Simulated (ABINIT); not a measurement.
HgSe:

```
Hg Se
1.0
     0.00000    2.90461    2.90461
     2.90461    0.00000    2.90461
     2.90461    2.90461    0.00000
Hg Se
1 1
Direct
  0.00000 0.00000 0.00000
  0.50000 0.50000 0.50000
```

Measurements of this composition are mostly on another form, of space group No. 216.

Base run:

| Quantity | Value |
| --- | --- |
| Program | ABINIT 10.8.3 (patched build) |
| Functional | PBE |
| Potentials or basis | JTH PAW PBE v2.0 |
| Cutoff | 626 eV |
| k mesh | 8 × 8 × 8 |
| Occupations | fermi-dirac, width 0.05 eV |
| Spin | no spin polarisation |

Its results: band gap on the k mesh none (metal or under the smearing width); pressure -0.4 GPa.

Task: The run is repeated on the same cell with these changes: functional from PBE to RPBE. What comes out?

Result: Band gap on the k mesh none (metal or under the smearing width); pressure 1.9 GPa.

RPBE binds less tightly than PBE, so the same cell stands under more pressure.

Caveats: the PAW data sets were made with another functional, which shifts forces and pressure a little (some runs).

Wall time of the runs with 2 atoms in the input: PBE single point, 58 s; RPBE single point, 75 s. They ran on one thread of Arm Neoverse N1. Launch command: `abinit run.abi > log 2>&1`. The times give a sense of scale, and aren't a controlled comparison. The hosts were shared with other jobs, which can slow a run.
